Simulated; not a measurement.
Method: DFT PBE, scalar-relativistic, plane waves, PAW.

Structure of BiAu2:

```yaml
crystal:
  lattice:
    - [0.00000, 4.04249, 4.04249]
    - [4.04249, 0.00000, 4.04249]
    - [4.04249, 4.04249, 0.00000]
  atoms:
    - { symbol: Bi, position: [0.50000, 0.50000, 0.50000] }
    - { symbol: Bi, position: [0.75000, 0.75000, 0.75000] }
    - { symbol: Au, position: [0.12500, 0.12500, 0.12500] }
    - { symbol: Au, position: [0.62500, 0.12500, 0.12500] }
    - { symbol: Au, position: [0.12500, 0.12500, 0.62500] }
    - { symbol: Au, position: [0.12500, 0.62500, 0.12500] }
```

Settings: cutoff 420 eV, Γ-centred mesh 8×8×8 on the computed 6-atom cell, Gaussian smearing of 0.10 eV; no spin polarisation.

Levels along Γ–X–U | K–Γ–L–W–X, in eV from the Fermi level, sorted by energy at each point. Points in fractions of the primitive reciprocal vectors: Γ (0.000 0.000 0.000), X (0.500 0.000 0.500), U (0.625 0.250 0.625), K (0.375 0.375 0.750), L (0.500 0.500 0.500), W (0.500 0.250 0.750).
```tsv
point	k (1/Å, with 2π)	band 51	band 52	band 53	band 54	band 55	band 56	band 57
Γ	0.000	-1.63	-1.63	0.00	0.00	0.00	0.32	2.28
-	0.111	-1.49	-1.36	-0.25	-0.01	0.19	0.19	2.25
-	0.222	-1.41	-1.04	-0.49	-0.44	0.66	0.66	2.71
-	0.333	-1.40	-1.40	-0.63	0.53	1.23	1.23	3.21
-	0.444	-1.41	-1.41	-0.57	1.65	1.76	1.76	3.60
-	0.555	-1.42	-1.42	-0.24	2.21	2.21	2.79	3.35
-	0.666	-1.42	-1.42	0.38	2.23	2.59	2.59	3.38
X	0.777	-1.43	-1.43	1.23	1.23	2.84	2.84	3.15
-	0.816	-1.43	-1.42	1.19	1.19	2.83	2.85	3.12
-	0.856	-1.43	-1.42	1.09	1.09	2.77	2.88	3.06
-	0.895	-1.43	-1.40	0.93	0.95	2.69	2.91	2.98
-	0.934	-1.43	-1.37	0.74	0.79	2.58	2.87	2.95
-	0.973	-1.43	-1.33	0.52	0.64	2.44	2.75	2.98
-	1.013	-1.43	-1.26	0.29	0.52	2.28	2.63	3.01
U	1.052	-1.43	-1.18	0.06	0.44	2.10	2.52	3.02
K	1.052	-1.43	-1.18	0.06	0.44	2.10	2.52	3.02
-	1.170	-1.43	-0.96	-0.60	0.68	1.50	2.24	2.80
-	1.287	-1.40	-1.09	-0.95	0.86	1.58	2.05	2.54
-	1.405	-1.30	-1.30	-1.02	0.23	1.96	1.97	2.13
-	1.523	-1.14	-1.12	-1.08	-0.37	1.27	1.62	1.94
-	1.641	-1.28	-0.92	-0.68	-0.64	0.62	0.86	1.99
-	1.758	-1.54	-1.37	-0.22	-0.01	0.16	0.23	2.13
Γ	1.876	-1.63	-1.63	0.00	0.00	0.00	0.32	2.28
-	1.972	-1.49	-1.49	-0.05	-0.05	0.10	0.21	2.22
-	2.068	-1.38	-1.38	-0.30	-0.09	-0.09	0.76	2.17
-	2.165	-1.42	-1.42	-0.52	0.01	0.01	1.54	2.21
-	2.261	-1.57	-1.57	-0.45	0.22	0.22	2.36	2.37
-	2.357	-1.71	-1.63	-0.18	0.42	0.42	2.66	2.66
-	2.453	-1.79	-1.63	0.16	0.55	0.55	2.40	3.04
L	2.549	-1.82	-1.63	0.36	0.59	0.59	2.10	3.29
-	2.628	-1.80	-1.58	0.24	0.65	0.79	1.98	3.14
-	2.706	-1.72	-1.51	0.04	0.80	1.18	1.67	2.94
-	2.785	-1.63	-1.42	-0.18	0.92	1.42	1.67	2.82
-	2.863	-1.52	-1.30	-0.40	0.66	1.63	2.21	2.81
-	2.942	-1.41	-1.18	-0.56	0.28	2.06	2.68	2.88
-	3.020	-1.30	-1.14	-0.57	-0.08	2.51	2.83	3.07
W	3.099	-1.20	-1.20	-0.38	-0.38	2.80	2.80	3.14
-	3.154	-1.24	-1.24	-0.27	-0.27	2.80	2.80	3.14
-	3.210	-1.31	-1.31	-0.01	-0.01	2.80	2.80	3.14
-	3.265	-1.37	-1.37	0.32	0.32	2.80	2.80	3.13
-	3.321	-1.40	-1.40	0.66	0.66	2.81	2.81	3.13
-	3.376	-1.42	-1.42	0.95	0.95	2.82	2.82	3.13
-	3.432	-1.42	-1.42	1.16	1.16	2.84	2.84	3.14
X	3.487	-1.43	-1.43	1.23	1.23	2.84	2.84	3.15
```

Spin-orbit coupling is left out, which matters for the bands of heavy elements.

Run time: a run of the PBE single point behind this (6 atoms in its input) needed 84 s of wall time on one thread of Arm Neoverse V2. Launch command: `dft run input.yaml --threads 1 --pin off --max-ram 2560MiB --backend cpu --events-out ev --progress --plain --runs-dir out`. The host was shared, so the time is rough. The program was a development build.
